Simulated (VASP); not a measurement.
Crystal: FeAgO2.

```
Fe Ag O
1.0
     1.51955    0.87731    6.19667
    -1.51955    0.87731    6.19667
     0.00000   -1.75463    6.19667
Fe Ag O
1 1 2
Direct
  0.50000 0.50000 0.50000
  0.00000 0.00000 0.00000
  0.11120 0.11120 0.11120
  0.88880 0.88880 0.88880
```

Base run:

* Program: VASP 6.6.1
* Functional: PBEsol
* Potentials or basis: VASP PAW PBE potentials, release 64 (Fe, Ag, O)
* Cutoff: 520 eV
* k mesh: 9 × 9 × 9
* Occupations: fermi-dirac, width 0.02 eV
* Spin: collinear spin, ferromagnetic start
* Starting moments: [5.0, 0.0, 0.0, 0.0] μB

Its results: band gap on the k mesh none (metal or under the smearing width); pressure -3.7 GPa; net moment 4.58 μB per cell; site moments Fe +3.79; Ag +0.08; O +0.26 μB; largest force 0.040 eV/Å.

Problem. The run is repeated on the same cell with these changes: hubbard terms from none to Fe d U = 6 eV. What comes out?

Solution. Band gap on the k mesh 1.27 eV, indirect (least direct gap 1.77 eV); pressure -4.2 GPa; net moment 5.00 μB per cell; site moments Fe +4.42; Ag +0.05; O +0.23 μB; largest force 0.356 eV/Å.

The U term pushes filled and empty states of the shell apart.

Caveats: the PAW data sets were made with another functional, which shifts forces and pressure a little; a cell with one magnetic atom can't hold antiferromagnetic order, which such compounds often take; semilocal functionals often make such compounds metallic where correlation or magnetic order opens a gap, which also shifts bond lengths (some runs); an odd mesh through Γ misses points on the zone boundary, where band edges often lie (some runs).

Timing: of two timed runs behind this (inputs of 4 atoms), the shorter took 12 min of wall time and the longer 16 min, on one MPI rank of Intel Xeon Platinum 8259CL (Skylake/Cascade Lake). Launch command: `mpirun -np 1 vasp_std > vasp.out`. The hosts were shared with other jobs.
